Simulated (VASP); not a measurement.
# In2O3 (R-3c) in VASP: further runs

Runs on In2O3. Level: LDA. Tasks: single point.

Program: VASP 6.6.1. These are calculated values, not measurements. Logs are shortened: lines on timing, memory, paths and dates and some standing lists are left out, and cuts for length are marked.

## 1. The crystal as given

The structure is trigonal, space group R-3c (No. 167). The conventional cell has a = 5.487 Å, b = 5.487 Å, c = 14.510 Å, α = 90.00°, β = 90.00°, γ = 120.00°. Around In (site symmetry 3) lie 6 O at 2.12 to 2.26 Å. Around O (site symmetry 2) lie 4 In at 2.12 to 2.26 Å.

## 2. Single point, LDA

INCAR reads:

```
ADDGRID = False
ALGO = Normal
EDIFF = 1E-7
ENCUT = 450
ISIF = 2
ISMEAR = 0
LASPH = True
LCHARG = False
LREAL = False
LWAVE = False
NELM = 100
PREC = Accurate
SIGMA = 0.05
```

KPOINTS reads:

```
k-points
0
Gamma
  3 3 3
```

POSCAR reads:

```
In2O3
1.0
    2.7435000000      1.5839604635      4.8366666667
   -2.7435000000      1.5839604635      4.8366666667
    0.0000000000     -3.1679209270      4.8366666667
In O
4 6
Direct
    0.8573100000      0.8573100000      0.8573100000
    0.6426900000      0.6426900000      0.6426900000
    0.1426900000      0.1426900000      0.1426900000
    0.3573100000      0.3573100000      0.3573100000
    0.0480000000      0.7500000000      0.4520000000
    0.7500000000      0.4520000000      0.0480000000
    0.4520000000      0.0480000000      0.7500000000
    0.9520000000      0.2500000000      0.5480000000
    0.2500000000      0.5480000000      0.9520000000
    0.5480000000      0.9520000000      0.2500000000
```

Potentials or basis: VASP PAW LDA potentials, release 64 (In_d, O).

Run with:

```console
$ cat potpaw_LDA.64/In_d/POTCAR potpaw_LDA.64/O/POTCAR > POTCAR
$ mpirun -np 1 vasp_std > vasp.out
```

OUTCAR:

```text
EDIFF = 1E-7
   ENCUT = 450
   ISIF = 2
   ISMEAR = 0
   LASPH = True
   LREAL = False
   NELM = 100
   PREC = Accurate

 Found      6 irreducible k-points:

 Following reciprocal coordinates:
            Coordinates               Weight
  0.000000  0.000000  0.000000      1.000000
  0.333333 -0.000000  0.000000      6.000000
  0.333333  0.333333  0.000000      6.000000
 -0.333333  0.333333  0.000000      6.000000
  0.333333  0.333333  0.333333      2.000000
 -0.333333  0.333333  0.333333      6.000000
   k-points           NKPTS =      6   k-points in BZ     NKDIM =      6   number of bands    NBANDS=     52
   number of dos      NEDOS =    301   number of ions     NIONS =     10
   total plane-waves  NPLWV =  64000
   dimension x,y,z NGX =    40 NGY =   40 NGZ =   40
   dimension x,y,z NGXF=    80 NGYF=   80 NGZF=   80
   ions per type =               4   6
   NGX,Y,Z   is equivalent  to a cutoff of  11.50, 11.50, 11.50 a.u.
   NGXF,Y,Z  is equivalent  to a cutoff of  23.00, 23.00, 23.00 a.u.
 SYSTEM =  unknown system
   PREC   = accura    normal or accurate (medium, high low for compatibility)
   ISTART =      0    job   : 0-new  1-cont  2-samecut
   ICHARG =      2    charge: 1-file 2-atom 10-const
   ISPIN  =      1    spin polarized calculation?
   LNONCOLLINEAR =      F non collinear calculations
   LSORBIT =      F    spin-orbit coupling
   LASPH  =      T    aspherical Exc in radial PAW
   ENCUT  =  450.0 eV  33.07 Ry    5.75 a.u.  10.00 10.00 10.00*2*pi/ulx,y,z
   NELM   =    100;   NELMIN=  2; NELMDL= -5     # of ELM steps
   EDIFF  = 0.1E-06   stopping-criterion for ELM
   LREAL  =      F    real-space projection
   EDIFFG = 0.1E-05   stopping-criterion for IOM
   NSW    =      0    number of steps for IOM
   IBRION =     -1    ionic relax: 0-MD 1-quasi-New 2-CG
   NFREE  =      0    steps in history (QN), initial steepest desc. (CG)
   ISIF   =      2    stress and relaxation
   ISYM   =      2    0-nonsym 1-usesym 2-fastsym
   POTIM  = 0.5000    time-step for ionic-motion
   TEBEG  =    0.0;   TEEND  =   0.0 temperature during run
   PSTRESS=    0.0 pullay stress
   NELECT =      88.0000    total number of electrons
   NUPDOWN=      -1.0000    fix difference up-down
   EMIN   =  10.00;   EMAX   =-10.00  energy-range for DOS
   EFERMI =   0.00;   METHOD = LEGACY
   ISMEAR =     0;   SIGMA  =   0.05  broadening in eV -4-tet -1-fermi 0-gaus
   EFERMI_NEDOS =   21; number of points for ismear=-14 and -15
   IALGO  =     38    algorithm
   IMIX   =      4    mixing-type and parameters
     AMIX     =   0.40;   BMIX     =  1.00
     AMIX_MAG =   1.60;   BMIX_MAG =  1.00
  volume/ion in A,a.u.               =      12.61        85.10
  Fermi-wavevector in a.u.,A,eV,Ry     =   1.452068  2.744010 28.687886  2.108500
  Thomas-Fermi vector in A             =   2.569492
   LORBIT       =      0    0 simple, 1 ext, 2 COOP (PROOUT), +10 PAW based schemes
   GGA     = CA    functional components
   LHFCALC =     F    Hartree Fock is set to
   AEXX    =    0.0000 exact exchange contribution
   IVDW    =     0    specifies the selected vdW correction
   LEPSILON=     F    determine dielectric tensor
   LRPA    =     F    only Hartree local field effects (RPA)
 non-spin polarized calculation
 Gauss-broadening in eV      SIGMA  =   0.05
  energy-cutoff  :      450.00
  volume of cell :      126.11
 maximum number of plane-waves:      2753
   NGX = 19   NGY = 19   NGZ = 19

 number of electron      87.9999962 magnetization

 Free energy of the ion-electron system (eV)
  ---------------------------------------------------
  ext. energy  EPLUGINS =         0.00000000
  ---------------------------------------------------
  free energy    TOTEN  =       -63.65979003 eV

  energy without entropy =      -63.65979003  energy(sigma->0) =      -63.65979003

 E-fermi :   5.5654     XC(G=0): -11.7565

 val. band max:        5.3043809722   @ k =   0.3333  -0.0000   0.0000
 cond. band min:       6.5046168580   @ k =   0.0000   0.0000   0.0000
 fundamental gap:      1.2002358858
 Fermi energy:         5.5654402634

 k-point     1 :       0.0000    0.0000    0.0000
  band No.  band energies     occupation
      1     -12.1137      2.00000
      2     -11.1938      2.00000
      3     -11.1938      2.00000
      4     -10.9493      2.00000
      5     -10.9493      2.00000
      6     -10.8433      2.00000
[... 44 lines left out ...]
     51      14.3436      0.00000
     52      14.6108      0.00000

 k-point     2 :       0.3333   -0.0000    0.0000
  band No.  band energies     occupation
      1     -11.8103      2.00000
      2     -11.2250      2.00000
      3     -11.1433      2.00000
      4     -11.1282      2.00000
      5     -11.0178      2.00000
      6     -10.9562      2.00000
[... 44 lines left out ...]
     51      14.4567      0.00000
     52      15.2295      0.00000

 k-point     3 :       0.3333    0.3333    0.0000
  band No.  band energies     occupation
      1     -11.7815      2.00000
      2     -11.3081      2.00000
      3     -11.1638      2.00000
      4     -11.0773      2.00000
      5     -11.0192      2.00000
      6     -10.8827      2.00000
[... 44 lines left out ...]
     51      13.7897      0.00000
     52      15.3615      0.00000

 k-point     4 :      -0.3333    0.3333    0.0000
  band No.  band energies     occupation
      1     -11.5081      2.00000
      2     -11.4774      2.00000
      3     -11.2088      2.00000
      4     -11.0925      2.00000
      5     -11.0200      2.00000
      6     -10.9313      2.00000
[... 44 lines left out ...]
     51      14.0689      0.00000
     52      14.8612      0.00000

 k-point     5 :       0.3333    0.3333    0.3333
  band No.  band energies     occupation
      1     -11.8275      2.00000
      2     -11.1953      2.00000
      3     -11.1353      2.00000
      4     -11.1353      2.00000
      5     -11.0132      2.00000
      6     -11.0132      2.00000
[... 44 lines left out ...]
     51      14.7305      0.00000
     52      14.7423      0.00000

 k-point     6 :      -0.3333    0.3333    0.3333
  band No.  band energies     occupation
      1     -11.5160      2.00000
      2     -11.4790      2.00000
      3     -11.2065      2.00000
      4     -11.0982      2.00000
      5     -11.0208      2.00000
      6     -10.9374      2.00000
[... 44 lines left out ...]
     51      14.2385      0.00000
     52      14.3711      0.00000

------------------------ aborting loop because EDIFF is reached ----------------------------------------

  FORCE on cell =-STRESS in cart. coord.  units (eV):
  Direction    XX          YY          ZZ          XY          YZ          ZX
  --------------------------------------------------------------------------------------
  -------------------------------------------------------------------------------------
  Total       -2.6469024     -2.6469024     -3.0935487      0.0000000      0.0000000      0.0000000
  in kB      -33.6280590    -33.6280590    -39.3025590      0.0000000      0.0000000      0.0000000
  external PRESSURE =     -35.5195590 kB  Pullay stress =       0.0000000 kB

 VOLUME and BASIS-vectors are now :
 -----------------------------------------------------------------------------
  energy-cutoff  :      450.00
  volume of cell :      126.11
      direct lattice vectors                 reciprocal lattice vectors
     2.743500000  1.583960463  4.836666667     0.182248952  0.105221482  0.068917988
    -2.743500000  1.583960463  4.836666667    -0.182248952  0.105221482  0.068917988
     0.000000000 -3.167920927  4.836666667     0.000000000 -0.210442963  0.068917988

 POSITION                                       TOTAL-FORCE (eV/Angst)
 -----------------------------------------------------------------------------------
      0.00000      0.00000     12.43957        -0.000000      0.000000     -0.106614
      0.00000      0.00000      9.32543        -0.000000      0.000000      0.106614
      0.00000      0.00000      2.07043        -0.000000      0.000000      0.106614
      0.00000      0.00000      5.18457        -0.000000      0.000000     -0.106614
     -1.92594     -0.16790      6.04583        -0.087306     -0.151218     -0.000000
      0.81756      1.75186      6.04583        -0.087306      0.151218     -0.000000
      1.10837     -1.58396      6.04583         0.174612      0.000000     -0.000000
      1.92594      0.16790      8.46417         0.087306      0.151218     -0.000000
     -0.81756     -1.75186      8.46417         0.087306     -0.151218     -0.000000
     -1.10837      1.58396      8.46417        -0.174612      0.000000     -0.000000
 -----------------------------------------------------------------------------------
    total drift:                               -0.000000     -0.000000      0.000000

  FREE ENERGIE OF THE ION-ELECTRON SYSTEM (eV)
  ---------------------------------------------------
  free  energy   TOTEN  =       -63.6597900250 eV

  energy  without entropy=      -63.6597900250  energy(sigma->0) =      -63.65979003
```

Wall time 35 s (1 thread of Intel Xeon Platinum 8559C (Emerald Rapids), shared host); peak memory 0.19 GiB.

The run converged, but some of its settings lie outside the range that counts as converged, so its numbers aren't taken as properties of the crystal.

What came out:

```yaml
Free_energy: -63.6598 eV
Largest_force: 0.175 eV/Å
Band_gap_on_the_k_mesh: 1.20 eV, indirect (least direct gap 1.25 eV)
```

Caveat: the k mesh is coarse (spacing up to 0.46 Å⁻¹), so the values aren't converged; the cutoff is under 1.25 times the usual one of these potentials, so pressure, stress and relaxed cells hold a basis-set (Pulay) error; spin-orbit coupling is left out, which moves the levels of the heavy elements; an odd mesh through Γ misses points on the zone boundary, where band edges often lie.

## 3. Single point, LDA

INCAR, as its differences from that of step 2:

```diff
@@ -3,3 +3,3 @@
 EDIFF = 1E-7
-ENCUT = 450
+ENCUT = 550
 ISIF = 2
```

KPOINTS is that of step 2.

POSCAR is that of step 2.

Potentials or basis: VASP PAW LDA potentials, release 64 (In_d, O).

Run with:

```console
$ cat potpaw_LDA.64/In_d/POTCAR potpaw_LDA.64/O/POTCAR > POTCAR
$ mpirun -np 1 vasp_std > vasp.out
```

Run time: 63 s. Hardware: 1 thread of Intel Xeon Platinum 8559C (Emerald Rapids), shared host; peak memory 0.25 GiB.

These settings aren't checked as converged: the numbers below hold their error.

Results:

- Free energy: -63.6341 eV
- Pressure: -2.6 GPa
- Largest force: 0.172 eV/Å
- Band gap on the k mesh: 1.20 eV, indirect (least direct gap 1.25 eV)

Caveat: the k mesh is coarse (spacing up to 0.46 Å⁻¹), so the values aren't converged; spin-orbit coupling is left out, which moves the levels of the heavy elements; an odd mesh through Γ misses points on the zone boundary, where band edges often lie.

## 4. Single point, LDA

INCAR, as its differences from that of step 3:

```diff
@@ -3,3 +3,3 @@
 EDIFF = 1E-7
-ENCUT = 550
+ENCUT = 250
 ISIF = 2
```

KPOINTS reads:

```
k-points
0
Gamma
  5 5 5
```

POSCAR is that of step 3.

Run with:

```console
$ cat potpaw_LDA.64/In_d/POTCAR potpaw_LDA.64/O/POTCAR > POTCAR
$ mpirun -np 1 vasp_std > vasp.out
```

Run time: 40 s. Hardware: 1 thread of Intel Xeon Platinum 8559C (Emerald Rapids), shared host; peak memory 0.15 GiB.

The run converged, but a check on its numbers failed (symmetry, net force, bounds or a known fault of this set-up), so they aren't taken as properties of the crystal.

Caveat: the cutoff lies under the usual one of these potentials, so the numbers hold a large basis-set error; the pressure on the cell as given is tens of GPa; spin-orbit coupling is left out, which moves the levels of the heavy elements; an odd mesh through Γ misses points on the zone boundary, where band edges often lie.

## 5. Single point, LDA

INCAR, as its differences from that of step 4:

```diff
@@ -3,3 +3,3 @@
 EDIFF = 1E-7
-ENCUT = 250
+ENCUT = 450
 ISIF = 2
```

KPOINTS reads:

```
k-points
0
Gamma
  4 4 4
```

POSCAR is that of step 4.

Run with:

```console
$ cat potpaw_LDA.64/In_d/POTCAR potpaw_LDA.64/O/POTCAR > POTCAR
$ mpirun -np 1 vasp_std > vasp.out
```

It took 77 s on 1 thread of Intel Xeon Platinum 8559C (Emerald Rapids), shared host; peak memory 0.21 GiB.

These settings aren't checked as converged: the numbers below hold their error.

What came out:

- Free energy: -63.6686 eV
- Largest force: 0.176 eV/Å
- Band gap on the k mesh: 1.21 eV, indirect (least direct gap 1.25 eV)

Caveat: the cutoff is under 1.25 times the usual one of these potentials, so pressure, stress and relaxed cells hold a basis-set (Pulay) error; spin-orbit coupling is left out, which moves the levels of the heavy elements.

## 6. Single point, LDA

INCAR, as its differences from that of step 5:

```diff
@@ -12,2 +12,2 @@
 PREC = Accurate
-SIGMA = 0.05
+SIGMA = 0.2
```

KPOINTS is that of step 5.

POSCAR is that of step 5.

Potentials or basis: VASP PAW LDA potentials, release 64 (In_d, O).

Run with:

```console
$ cat potpaw_LDA.64/In_d/POTCAR potpaw_LDA.64/O/POTCAR > POTCAR
$ mpirun -np 1 vasp_std > vasp.out
```

Run time: 78 s. Hardware: 1 thread of Intel Xeon Platinum 8559C (Emerald Rapids), shared host; peak memory 0.21 GiB.

The run converged, but some of its settings lie outside the range that counts as converged, so its numbers aren't taken as properties of the crystal.

Results:

```yaml
Free_energy: -63.6686 eV
Largest_force: 0.176 eV/Å
Band_gap_on_the_k_mesh: 1.21 eV, indirect (least direct gap 1.25 eV)
```

Caveat: the cutoff is under 1.25 times the usual one of these potentials, so pressure, stress and relaxed cells hold a basis-set (Pulay) error; spin-orbit coupling is left out, which moves the levels of the heavy elements.

## 7. For comparison

An earlier run on the cell as given: functional PBE; potentials or basis VASP PAW PBE potentials, release 64 (In_d, O); cutoff 520 eV; k mesh 6 × 6 × 6; occupations fermi-dirac, width 0.05 eV; no spin polarisation.

- Pressure: 9.0 GPa
- Largest force: 0.139 eV/Å
- Band gap on the k mesh: 1.30 eV, indirect (least direct gap 1.34 eV)
